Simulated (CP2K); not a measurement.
## AlAs under changes of volume

One of the cells (18.577 Å³/atom); the others are scaled copies at fixed shape and fractional positions:

```
As Al
1.0
     3.74548    0.00000    0.00000
     1.87274    3.24368    0.00000
     1.87274    1.08123    3.05817
As Al
1 1
Direct
  0.00000 0.00000 0.00000
  0.50000 0.50000 0.50000
```

Measurements of this composition are mostly on another form, of space group No. 216.

- Program: CP2K 2026.2
- Functional: PBEsol
- Potentials or basis: POTENTIAL_UZH As GTH-PBE-q5, Al GTH-PBE-q3; TZVP-MOLOPT-PBE-GTH basis
- Density cutoff: 6123 eV
- k mesh: 9 × 9 × 9
- Occupations: fermi-dirac, width 0.01 eV
- Spin: no spin polarisation

```csv
volume (Å³/atom),energy over the lowest point (meV/atom),pressure (GPa)
17.462,17.51,5.7
17.834,6.94,3.5
18.206,1.30,1.5
18.577,0.00,-0.3
18.949,2.55,-1.9
19.320,8.55,-3.3
19.692,?,?
```

Question: What does the run at 19.692 Å³/atom give?

Answer: Energy over the lowest point 17.67 meV/atom; pressure -4.6 GPa.

Worked out: A Birch-Murnaghan fit of order 3 (a polynomial in V^(-2/3)) to the other rows has its minimum at 18.51 Å³/atom with B0 = V·E''(V) = 85 GPa and B' = 4.9. It gives 17.61 meV/atom at 19.692 Å³/atom, against the run's 17.67, and -dE/dV = -4.5 GPa, against -4.6.

Energies are extrapolated to zero smearing.

Caveats: the potentials were made for another functional, which shifts forces and pressure; the basis of atomic orbitals isn't converged, which shifts pressures, moduli and gaps.

Run times: 7 timed runs behind this (PBEsol single point; inputs of 2 atoms) took 17 to 24 s of wall time each (median 21 s), on one thread of AMD EPYC 9R45 (Zen 5). Launch command: `OMP_NUM_THREADS=1 cp2k.psmp -i alas_eos.inp -o alas_eos.out`. The hosts were shared with other jobs.
